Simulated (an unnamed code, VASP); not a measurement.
Two plane-wave programs on TiNi

INCAR

```
ALGO     = Normal         # electronic algorithm
EDIFF    = 1E-7           # SCF threshold, eV
ENCUT    = 520            # plane-wave cutoff, eV
GGA      = PE             # functional
ISIF     = 2              # what is computed and relaxed
ISMEAR   = -1             # smearing method
ISPIN    = 2              # spin polarisation
LASPH    = True           # aspherical terms in the spheres
LCHARG   = False          # write CHGCAR
LMAXMIX  = 4              # l up to which the mixer works
LORBIT   = 11             # projections on sites
LREAL    = False          # projectors in reciprocal space
LWAVE    = False          # write WAVECAR
MAGMOM   = 1 1 1 1        # initial moments
NBANDS   = 34             # bands
NELM     = 100            # most SCF steps
PREC     = Accurate       # precision mode
SIGMA    = 0.05           # smearing width, eV
```

File KPOINTS:

```
k-points
0
Gamma
  9 7 6
```

The input POSCAR:

```
TiNi
1.0
    2.8248324617      0.0000000000      0.0000000000
    0.0000000000      4.0223764796      0.0000000000
   -0.6314164138      0.0000000000      4.5283105537
Ni Ti
2 2
Direct
    0.0387000000      0.7500000000      0.1748000000
    0.9613000000      0.2500000000      0.8252000000
    0.5887000000      0.2500000000      0.2816000000
    0.4113000000      0.7500000000      0.7184000000
```

The input input.yaml:

```yaml
crystal:
  lattice:
    - [2.8248324617, 0.0, 0.0]
    - [0.0, 4.0223764796, 0.0]
    - [-0.6314164138, 0.0, 4.5283105537]
  atoms:
    - { symbol: Ni, position: [0.0387, 0.75, 0.1748], spin: 1.0 }
    - { symbol: Ni, position: [0.9613, 0.25, 0.8252], spin: 1.0 }
    - { symbol: Ti, position: [0.5887, 0.25, 0.2816], spin: 1.0 }
    - { symbol: Ti, position: [0.4113, 0.75, 0.7184], spin: 1.0 }
hamiltonian:
  xc: pbe
  pseudopotentials: { kind: paw }
magnetization:
  spin_polarized: true
kpoints:
  mp_grid: { grid: [9, 7, 6] }
scf:
  occupations: { method: fermi_dirac, width: 0.05 }
output:
  forces: true
  stress: true
  eigenvalues: true
```

Change from the starting cell: volume scaled by 0.94.

Alike in both runs: task single point; functional PBE; k mesh 9 × 7 × 6; occupations fermi-dirac, width 0.05 eV; collinear spin, ferromagnetic start.

```csv
,VASP,unnamed code
version,VASP 6.6.1,unnamed code
potentials or method,"VASP PAW PBE potentials, release 64 (Ni, Ti_sv)",unnamed-code PAW
plane-wave cutoff (eV),520,420
valence electrons in the cell,44,60
```

```tsv
	VASP	unnamed code	unnamed code less VASP
gap on the k mesh at the Fermi level (eV)	none	none	-
pressure (GPa)	12.0	12.3	+0.30
largest component of the traceless stress (GPa)	0.66	0.68	+0.019
rms of the force components (eV/Å)	0.153	0.154	+0.0014
net moment per atom (μB)	0.00	0.00	0.000
```

Atom by atom the forces differ by 0.005 eV/Å (rms over components). A gap of «none» marks a metal or a gap that the smearing closes. The two sets of potentials don't hold the same shells in valence.

Caveats: the starting moments weren't kept (unnamed code).

Cost of the runs:

- unnamed code: 9.2 s of wall time on 2 threads of an Intel Xeon Platinum 8581C (Emerald Rapids), started by `dft run input.yaml --threads 2 --pin off --max-ram 5120MiB --backend cpu --events-out ev --progress --plain --runs-dir out`.

Each run was timed once on a shared host, so it is rough. A run may also have computed things that aren't shown. The unnamed code was a development build. These times show the scale of the cost.
